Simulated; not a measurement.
The system is MnBr2.

```
CELL_PARAMETERS angstrom
3.82000 0.00000 0.00000
-1.91000 3.30822 0.00000
0.00000 0.00000 6.19000
ATOMIC_POSITIONS crystal
Br 0.66667 0.33333 0.75000
Br 0.33333 0.66667 0.25000
Mn 0.00000 0.00000 0.00000
```

Program: an electronic-structure code. Alike in all runs: task band structure; potentials or basis built-in PAW; spin collinear, ferromagnetic start; cell as given; k mesh 8 × 8 × 5; smearing fermi-dirac 0.05 eV.

Q: Order these runs on this cell by their band gap on the k mesh, lowest first.
A. level PBEsol; cutoff (eV) 420
B. level r2SCAN; cutoff (eV) 500
C. level LDA; cutoff (eV) 420

A: C (1.10 eV), A (1.36 eV), B (2.52 eV).

Caveats: the magnetic or orbital state may not be the lowest (some runs).

Runs at the PBE level aren't shown here.

Time and hardware: 3 timed runs behind this (inputs of 3 atoms) needed 15 to 51 s of wall time each, on 1 to 2 threads of AMD EPYC 7R43 (Zen 3) or Intel Xeon at 2.3 GHz. The hosts were shared with other jobs. The program was a development build.
